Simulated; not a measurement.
CsHgBr3: how the free axis answers a strain

CsHgBr3, Pm-3m, a = 5.602 Å. The structure is a COD entry; whether it is the stable form wasn't checked. The program: r2SCAN, PAW, 500 eV, Γ-centred 6×6×6 mesh on 5 atoms, Gaussian smearing 0.10 eV; no spin polarisation. Series: uniaxial strain along c, with a, b and atoms relaxed; x is the strain in per cent. y is the change of a in per cent of 5.602 Å.

| x (%) | y (%) |
| --- | --- |
| -3.0 | 0.94 |
| -2.0 | 0.61 |
| -1.0 | 0.27 |
| 0.0 | 0.00 |
| 1.0 | -0.32 |
| 2.0 | -0.61 |
| 3.0 | ? |

Question: Fit y = c1 x + c2 x² to the other rows, say what c1 measures, and predict the missing y.

Answer: Least squares on the rows shown. y = −0.3061 x + 0.001264 x². So −c1 = 0.306 is Poisson's ratio for this pair of axes. With a term in x³ added, the coefficient of x becomes -0.2935, 4 % less, which shows how far this figure hangs on the form. At x = 3.0 the fit asked for gives -0.91 %. The run gave -0.88 %, so the fit is 0.03 % too low, within twice the rms miss on the fitted rows (0.02 %).

Spin–orbit coupling is left out, which can shift energies with elements as heavy as these.

Symmetry holds off the tilts and polar distortions that many cubic perovskites undergo.

Wall-clock times with 5 atoms in the input, where recorded: r2SCAN single point, 15 s on one thread of Arm Neoverse V2; r2SCAN cell relaxation (6 runs), 1.9 to 2.5 min each on one thread of Arm Neoverse V1. Each time covers all that its run computed. The hosts were shared, so the times are rough. The program was a development build.
